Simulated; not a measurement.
## Energy landscape near a NaNbN2 structure

The calculation used DFT PBEsol, scalar-relativistic, plane waves, PAW.

Cutoff 420 eV; k points 12×12×12 on the computed 4-atom cell (Γ-centred); Gaussian smearing, width 0.02 eV; no spin polarisation.

Reference cell:

```xyz
4
Lattice="1.5721 0.9076 5.6443 -1.5721 0.9076 5.6443 0.0000 -1.8153 5.6443" Properties=species:S:1:pos:R:3 pbc="T T T"
Na    0.0000    0.0000    8.4664
Nb    0.0000    0.0000    0.0000
N     0.0000    0.0000   12.3973
N     0.0000    0.0000    4.5355
```

Each variant moves atoms of this cell by the vectors given, if any (Å), and then applies a symmetric strain (tensor components, Cartesian axes). The reference cell isn't relaxed at this level. Energies are per atom at zero smearing, counted from the lowest variant. Pressure is positive in compression.

1. strain (xx yy zz yz xz xy, %) -5.05 -0.07 -4.34 -2.52 -6.00 1.52; moves: Na1 (0.114, 0.013, 0.127); Nb2 (-0.176, 0.011, 0.065); N3 (0.073, -0.034, -0.096); N4 (-0.010, 0.010, -0.097)
2. strain (xx yy zz yz xz xy, %) -2.50 -2.50 3.50 0.00 0.00 0.00; moves: N3 (0.000, 0.000, -0.212); N4 (0.000, 0.000, 0.212)
3. strain (xx yy zz yz xz xy, %) -0.25 -0.25 -9.25 0.00 0.00 0.00; moves: N3 (0.000, 0.000, 0.212); N4 (0.000, 0.000, -0.212)
4. strain (xx yy zz yz xz xy, %) -2.63 -2.63 -4.13 0.00 0.00 0.00; moves: N3 (0.000, 0.000, 0.354); N4 (0.000, 0.000, -0.354)
5. strain (xx yy zz yz xz xy, %) -2.24 -2.24 3.76 0.00 0.00 0.00; moves: N3 (0.000, 0.000, -0.085); N4 (0.000, 0.000, 0.085)

Question: Order the variants by energy, lowest first.

Answer: 5 (0.0 meV/atom), 3 (158.6 meV/atom), 2 (193.8 meV/atom), 1 (251.0 meV/atom), 4 (489.9 meV/atom).

Question: Order them by pressure, highest first.

Answer: 1 (27.86 GPa), 2 (23.34 GPa), 5 (5.55 GPa), 3 (-2.95 GPa), 4 (-7.05 GPa).

The smearing is narrow for a metal on this mesh.

Cost: 5 timed runs behind this (PBEsol single point; inputs of 4 atoms) needed 6.7 to 70 s of wall time each (median 7.7 s), on one thread (processor not recorded). The program was a development build.
